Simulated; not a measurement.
# AlH₃O₃ — O-17 NMR of the central transition

Cell: a computed structure from the Materials Project (it need not be an observed phase).

Space group P-1 (No. 2); a = 5.0597, b = 6.2853, c = 7.0381 Å, α = 83.38°, β = 80.89°, γ = 81.41°.

| site | Wyckoff | site symmetry | x | y | z |
| --- | --- | --- | --- | --- | --- |
| Al1 | 2i | 1 | 0.0192 | 0.6651 | 0.3363 |
| Al2 | 2i | 1 | 0.5303 | 0.8352 | 0.1658 |
| H5 | 2i | 1 | 0.8803 | 0.9211 | 0.8787 |
| H6 | 2i | 1 | 0.3600 | 0.5200 | 0.1133 |
| H8 | 2i | 1 | 0.2192 | 0.2675 | 0.3219 |
| H9 | 2i | 1 | 0.2350 | 0.9717 | 0.6219 |
| H11 | 2i | 1 | 0.4044 | 0.6941 | 0.4990 |
| H14 | 2i | 1 | 0.2062 | 0.5407 | 0.8733 |
| O17 | 2i | 1 | 0.6994 | 0.1991 | 0.5834 |
| O18 | 2i | 1 | 0.1782 | 0.3783 | 0.4140 |
| O19 | 2i | 1 | 0.7541 | 0.5712 | 0.2171 |
| O21 | 2i | 1 | 0.2710 | 0.6684 | 0.0945 |
| O24 | 2i | 1 | 0.8125 | 0.9372 | 0.2686 |
| O26 | 2i | 1 | 0.3108 | 0.1028 | 0.1014 |

One atom of each set is listed.

Level of theory: DFT, r2SCAN, plane waves and PAW, scalar-relativistic, 500 eV cutoff, Γ-centred 5×4×4 k-points, Fermi–Dirac smearing 0.02 eV.

O-17 has I = 5/2 and Q = -25.58 mb (Pyykkö 2018); at 21.1 T its Larmor frequency is ν₀ = 121.8 MHz. Only the quadrupole interaction is simulated: positions count from each site's isotropic chemical shift, and J coupling is left out, as are shift anisotropy and dipolar coupling, which fast spinning averages.

**Question.** Simulate the second-order pattern (fast magic-angle spinning, Gaussian broadening 0.2 kHz) of site O21 (1 H at 0.98 Å, 2 Al at 1.95–1.96 Å; also 1 H at 1.92 Å).

**Answer.** The calculation gives C_Q = -7.60 MHz and η = 0.25, so ν_Q = 1.14 MHz and the centre of gravity lies at -23.8 ppm (-2.90 kHz).

offset (kHz), height and a bar:
```
   -7.474          0 
   -7.158          5 #
   -6.842          8 ##
   -6.526          8 ##
   -6.209          9 ###
   -5.893          9 ###
   -5.577          9 ###
   -5.261         11 ###
   -4.945         35 ##########
   -4.629         51 ###############
   -4.313         76 #######################
   -3.997         92 ############################
   -3.681         68 ####################
   -3.365         62 ##################
   -3.049         60 ##################
   -2.733         60 ##################
   -2.417         63 ###################
   -2.100         71 #####################
   -1.784         92 ############################
   -1.468        100 ##############################
   -1.152         72 ######################
   -0.836         61 ##################
   -0.520         20 ######
   -0.204          0
```

At O21 V_zz points along its shortest bond, to H (within 8°).

At this cell the r2SCAN pressure is -5 GPa, so with r2SCAN the cell would shrink if it were relaxed. The entry's cell may itself be off. The largest force is 0.5 eV/Å, so the atoms aren't at the calculated equilibrium and relaxing them would move these values.

The run behind this (28 atoms in its input) needed 2 min on one thread of Intel Xeon Platinum 8259CL (Skylake/Cascade Lake). Launch command: `dft run input.yaml --threads 1 --pin off --max-ram 2560MiB --backend cpu --events-out ev --progress --plain --runs-dir out`. The host was shared, so the time is rough. The program was a development build.
